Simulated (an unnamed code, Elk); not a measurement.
# Deep levels in Bi

```
Bi
1.0
     3.48860   -3.13258    0.00000
     3.48860    3.13258    0.00000
    -1.26023    0.00000    3.11355
Bi
2
Direct
  0.24694 0.24694 0.14262
  0.75306 0.75306 0.85738
```

Atom numbers follow the list: Bi1, Bi2.

Structure from Materials Project entry mp-23157 (possibly hypothetical), not relaxed further.

Level of theory: DFT, PBE, all-electron APW+lo, Dirac cores, scalar-relativistic bands in Elk 11.2.3 with local patches.

Numerical set-up: a Γ-centred 7×7×9 k mesh, Fermi–Dirac smearing of 0.0816 eV, R·Kmax = 8 on the mean sphere radius, lmax = 10, no spin polarisation; the unnamed code's LAPW agrees with Elk's plain run of this crystal in finding no gap (where the two part, Elk's levels and gaps are left out).

Levels are Kohn–Sham eigenvalues in eV below the Fermi level. Cores are solved by the Dirac equation on point nuclei, without Breit or QED terms; the bands are scalar-relativistic. These are initial-state values: measured binding energies are usually larger (except deep s levels of the heaviest atoms), while splittings and shifts carry over better.

Bi1 (sphere radius 2.80 bohr, 81.14 e inside): 1s 90518.7, 2s 16245.2, 2p1/2 15605.5, 2p3/2 13285.2, 3s 3917.6, 3p1/2 3629.1, 3p3/2 3109.5, 3d3/2 2638.0, 3d5/2 2527.9, 4s 895.82, 4p1/2 770.45, 4p3/2 642.42, 4d3/2 438.86, 4d5/2 414.97, 4f5/2 150.84, 4f7/2 145.35, 5s 152.98, 5p1/2 109.56, 5p3/2 84.92

(1) What are the spin–orbit splittings of the core shells of Bi1?

Results:

(1) 2p 2320.3 eV, 3p 519.6 eV, 3d 110.1 eV, 4p 128.0 eV, 4d 23.9 eV, 4f 5.5 eV, 5p 24.6 eV.

Wall time of the runs with 2 atoms in the input: unnamed code, 69 s. They ran on one thread (processor not recorded). The unnamed code was a development build.
